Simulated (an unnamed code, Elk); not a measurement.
# MgAu: near-edge spectrum at the Mg K edge

```xyz
2
Lattice="3.2590 0.0000 0.0000 0.0000 3.2590 0.0000 0.0000 0.0000 3.2590" Properties=species:S:1:pos:R:3 pbc="T T T"
Mg    1.6295    1.6295    1.6295
Au    0.0000    0.0000    0.0000
```

Atom numbers follow the list: Mg1, Au2.

The cell is COD entry 9008804, as deposited and not checked against the literature; nothing was relaxed.

Spin–orbit coupling is left out, though it moves levels of the heavy atoms by tenths of an eV or more.

Level of theory: Elk 11.2.3 with local patches, DFT, PBE, all-electron APW+lo, Dirac cores, scalar-relativistic bands.

The runs use a Γ-centred 10×10×10 k mesh, Fermi–Dirac smearing of 0.272 eV, R·Kmax = 8 on the mean sphere radius, lmax = 10, no spin polarisation; Elk's stock basis has no local orbital for empty d or f shells, so empty levels can lie too high; the unnamed code's LAPW agrees with Elk's plain run of this crystal in finding no gap (where the two part, Elk's levels and gaps are left out).

The Mg 1s shell is put among the bands by a local orbital, and Im ε is summed over dipole transitions between independent particles: no core hole and no many-body shifts, Lorentzian width 0.27 eV, then smoothed by a Gaussian of σ = 0.45 eV. The mean is that of the xx, yy and zz components. Energies count from the threshold (the core level to the lowest empty state), 1255 eV on the Kohn–Sham scale; measured edges lie higher. Heights depend on the basis, and the smearing of the occupations adds weight just under the threshold. Peak positions grow less certain, by 1 to 2 eV, past some 12 eV over an onset, and fine ripples come from the finite k mesh.

Question: Where do the distinct peaks (prominence of 5 units or more within the range shown) of the orientation-averaged spectrum lie (height, with the largest as 100)?

Answer: 6.6 eV (57), 12.8 eV (100).

Question: Tabulate the spectrum, scaled to 100 at the maximum of the mean.

Answer: 
```csv
E − threshold (eV),mean
-1.5,2
-0.5,6
0.4,15
1.4,18
2.3,19
3.3,21
4.2,28
5.2,42
6.1,55
7.1,55
8.0,48
9.0,47
9.9,48
10.9,55
11.8,78
12.8,100
13.7,84
14.7,80
15.7,63
16.6,58
17.6,47
```

Wall times with 2 atoms in the input: unnamed code, 53 s, on one thread (processor not recorded). The unnamed code was a development build.
